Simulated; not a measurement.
# Tuning gaps by epitaxial strain

Plane-wave DFT, r2SCAN, scalar-relativistic PAW potentials, cutoff 500 eV, no spin-orbit coupling; no spin polarisation. Equal strain along a and b of the conventional cell, c and the atoms relaxed; gaps sought over the whole zone. A star marks a structure that wasn't matched here to a measured phase, so it may never have been made and needn't be stable; unstarred phases aren't always the most stable ones.

| crystal | strain: gap (eV) |
| --- | --- |
| ZrO₂ (I4_1/amd)* | -4.5 %: 5.002; -3.0 %: 4.853; -1.5 %: 4.695; +0.0 %: 4.494; +1.5 %: 4.299; +3.0 %: 4.114; +4.5 %: 3.946 |
| SiC (P6_3mc) | -6.0 %: 1.720; -4.0 %: 2.089; -2.0 %: 2.397; +0.0 %: 2.652; +2.0 %: 2.783; +4.0 %: 2.594; +6.0 %: 2.314 |
| ZnS (P6_3mc) | -3.0 %: 2.746; -2.0 %: 2.778; -1.0 %: 2.787; +0.0 %: 2.777; +1.0 %: 2.753; +2.0 %: 2.657; +3.0 %: 2.555 |
| AlN (P6_3mc) | -4.5 %: 5.313; -3.0 %: 5.296; -1.5 %: 5.201; +0.0 %: 4.880; +1.5 %: 4.560; +3.0 %: 4.248; +4.5 %: 3.950 |

Task: What are the slopes on either side of zero strain, and why can they differ?

Result: ZrO₂ (I4_1/amd)* -134 and -130; SiC (P6_3mc) +128 and +66; ZnS (P6_3mc) -10 and -24; AlN (P6_3mc) -214 and -213 meV per % (over the first step on the compressive side, then on the tensile side; a positive slope means the gap grows as the plane is stretched). The slope drops from the first side to the second in SiC (P6_3mc). The gap is the smallest distance between any valence top and conduction valley, so its slope drops where another pair takes over. In SiC (P6_3mc) the strain keeps the symmetry, so nothing splits at zero; most likely two bands or valleys cross within a step of it. Relaxations kept the strained cell's symmetry, so distortions at large strain weren't sought, and coherent films seldom hold more than 2 to 3 %. The slope of one pair of band edges is as a rule more reliable than the Kohn–Sham gap, while the strain at which pairs cross shifts with the functional.

Cost: about 29 core-minutes for the runs cited, on Arm Neoverse V1, Arm Neoverse V2 (shared hosts).